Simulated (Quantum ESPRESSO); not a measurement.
# WO2 in Quantum ESPRESSO: the effect of functional

The system is WO2.

```
W O
1.0
     4.86000    0.00000    0.00000
     0.00000    4.86000    0.00000
     0.00000    0.00000    2.77000
W O
2 4
Direct
  0.00000 0.00000 0.00000
  0.50000 0.50000 0.50000
  0.30000 0.30000 0.00000
  0.20000 0.80000 0.50000
  0.70000 0.70000 0.00000
  0.80000 0.20000 0.50000
```

Alike in all runs:

```yaml
Program: Quantum ESPRESSO 7.5
Task: single point
Potentials_or_basis: PseudoDojo 0.4.1 SR LDA stringent
Cutoff: 1687 eV
Density_cutoff: 6748 eV
k_mesh: 3 × 3 × 5
Occupations: gaussian, width 0.05 eV
Spin: collinear spin, ferromagnetic start
Starting_moments: "[2.0, 2.0, 0.0, 0.0, 0.0, 0.0] μB"
Hubbard_terms: W d U = 2 eV
```

| functional | pressure (GPa) | moment (μB) | largest force (eV/Å) |
| --- | --- | --- | --- |
| LDA | 6.1 | 0.36 | 3.71 |
| PBEsol | 14.0 | 1.96 | 3.11 |
| PBE | 23.7 | 2.31 | 3.31 |
| revPBE | ? | ? | ? |

Task: What does the run with functional revPBE give?

Result: Pressure 27.5 GPa; moment 2.44 μB; largest force 3.39 eV/Å.

Caveats: all runs use coarse meshes; the potentials were made for another functional, which shifts forces and pressure (some runs); forces of over 1 eV/Å show positions far from the minimum, so gaps and moduli don't describe the material at rest (some runs).

Wall times with 6 atoms in the input: PBEsol+U single point, 90 s; PBE+U single point, 94 s; revPBE+U single point, 98 s; LDA+U single point, 9.8 min. They ran on 2 MPI ranks of Arm Neoverse V2. Launch command of the longest: `OMP_NUM_THREADS=1 mpirun -n 2 pw.x -nk 2 -in pw.in > pw.out`. Each time covers all that its run computed. The hosts were shared, so the times are rough.
